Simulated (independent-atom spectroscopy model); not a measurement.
Microprobe k-ratios of LaNb₂CuBrO₇

Material: LaNb₂CuBrO₇, density 5.235 g/cm³ (from a DFT-relaxed cell). k-ratios are calculated against notional pure-element standards by Monte Carlo with 8000 tracks; absorption is included, secondary fluorescence is not, and H to Be give no line. Absorption of lines under 1 keV comes from tables that are poor there, so their k-ratios are uncertain by tens of per cent; lines near an edge of the matrix are ill-defined too.

Input settings:

```yaml
task: "epma"
elements: ["La", "Nb", "Cu", "Br", "O"]
counts: [1, 2, 1, 1, 7]
density: 5.235   # g/cm^3
beam_energy: 15.0   # keV
take_off_angle: 40   # deg
```

Beam 15 keV at normal incidence, take-off angle 40°.

```
 line  mass share (%)  k-ratio  k / mass fraction  escaping fraction  mean depth (nm)
La Lα            23.9    0.201               0.84               0.92              270
Nb Lα            32.0    0.259               0.81               0.71              320
Cu Kα            11.0    0.109               1.00               0.97              210
Br Lα            13.8   0.0907               0.66               0.53              340
 O Kα            19.3   0.0720               0.37               0.20              360
```

Run: 0.83 s of CPU time on 1 thread of Intel(R) Xeon(R) Processor @ 2.60GHz (shared host), peak memory 0.87 GiB. The time includes the standards where they had not yet been cached.
